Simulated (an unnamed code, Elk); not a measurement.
## Where the states of InSe lie

```
In Se
1.0
     2.00000    1.15470    8.31667
    -2.00000    1.15470    8.31667
     0.00000   -2.30940    8.31667
In Se
2 2
Direct
  0.00000 0.00000 0.00000
  0.11220 0.11220 0.11220
  0.61550 0.61550 0.61550
  0.83000 0.83000 0.83000
```

The cell is COD entry 1534648, which may be a prediction rather than a measurement; nothing was relaxed.

No spin–orbit coupling, which matters for the heavy atoms here.

Computed with DFT, PBE, all-electron APW+lo, Dirac cores, scalar-relativistic bands (Elk 11.2.3 with local patches).

Sampling and basis: a Γ-centred 7×7×7 k mesh, Fermi–Dirac smearing of 0.0272 eV, R·Kmax = 8 on the mean sphere radius, lmax = 10, no spin polarisation; the unnamed code's LAPW agrees with Elk's plain run of this crystal within 0.15 eV in the gap (where the two part, Elk's levels and gaps are left out).

States per eV and cell, averaged over 0.4 eV, from -6.7 to 5.9 eV, with energies (bin centres) from the valence-band top; empty bins are left out. The partial columns, the largest 3 alone, are parts inside the muffin-tin spheres by angular momentum, or the part between the spheres (interstitial), summed over atoms of an element.

```csv
E (eV),total,interstitial,Se p,In p
-6.6,0.99,0.47,0.15,0.01
-6.2,3.40,1.64,0.44,0.04
-5.8,1.50,0.72,0.26,0.03
-5.4,1.85,0.86,0.46,0.05
-5.0,1.00,0.45,0.25,0.02
-4.6,0.80,0.35,0.20,0.01
-4.3,0.62,0.27,0.16,0.01
-3.9,1.69,0.91,0.53,0.13
-3.5,2.76,1.48,0.93,0.22
-3.1,2.65,1.34,1.01,0.19
-2.7,4.05,1.95,1.63,0.30
-2.3,4.57,2.08,1.99,0.33
-1.9,3.95,1.72,1.79,0.28
-1.6,3.05,1.37,1.20,0.31
-1.2,2.05,0.95,0.75,0.23
-0.8,0.97,0.44,0.38,0.10
-0.4,0.34,0.14,0.14,0.03
0.0,0.06,0.02,0.03,0.00
0.8,0.01,0.00,0.00,0.00
1.1,0.15,0.07,0.03,0.01
1.5,1.73,0.94,0.33,0.09
1.9,4.13,2.12,0.87,0.20
2.3,3.05,1.49,0.66,0.17
2.7,1.21,0.65,0.19,0.13
3.1,0.29,0.18,0.04,0.04
3.5,2.54,1.65,0.24,0.39
3.8,3.31,2.09,0.33,0.53
4.2,4.05,2.48,0.50,0.66
4.6,3.97,2.34,0.48,0.73
5.0,1.34,0.76,0.18,0.24
5.4,0.52,0.30,0.05,0.10
5.8,2.04,1.27,0.12,0.43
```

(1) Which of the resolved shells contributes most in the top eV of the valence band?

## Answers

(1) Se p, with 40 % of all states there; In p follows with 10 %.

Wall times with 4 atoms in the input: unnamed code, 2.8 min on one thread of Arm Neoverse V2. The hosts were shared, and the unnamed code was a development build.
